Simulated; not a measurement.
# SrIn5 (P6/mmm)

Computed with DFT r2SCAN, scalar-relativistic, plane waves, PAW.

Cutoff 500 eV; k points 6×6×8 on the computed 6-atom cell (Γ-centred); Gaussian smearing, width 0.10 eV; no spin polarisation.

The structure is relaxed at this level of theory with its symmetry kept. Whether it is the stable form of this composition wasn't checked.

Space group P6/mmm (No. 191). a = 6.288 Å, b = 6.288 Å, c = 5.131 Å, α = 90.00°, β = 90.00°, γ = 120.00°
| atom | site | symmetry | x | y | z |
| --- | --- | --- | --- | --- | --- |
| Sr | 1a | 6/mmm | 0.0000 | 0.0000 | 0.0000 |
| In | 3g | mmm | 0.0000 | 0.5000 | 0.5000 |
| In | 2c | -6m2 | 0.6667 | 0.3333 | 0.0000 |

| Quantity | Value |
| --- | --- |
| Space group | P6/mmm (No. 191) |
| Volume per atom | 29.28 Å³ |
| Formation energy from the elements' standard states (uncorrected) | -0.224 eV/atom |
| Generalised Kohn–Sham band gap | none (metal) |
| Density of states at the Fermi level | 2.42 states/eV per cell |
| Löwdin character within 0.5 eV of the Fermi level | In 5p 67 %, In 5s 23 %, unprojected 7 % |
| Bulk modulus | 39 GPa |
| Its pressure derivative | 5.1 |
| Bader charges (e) | Sr (1 in the cell) 1.40, In (3 in the cell) -0.25, In (2 in the cell) -0.32 |

Cost: 6 runs of about 15 core-minutes in all, on Arm Neoverse V1 (shared hosts).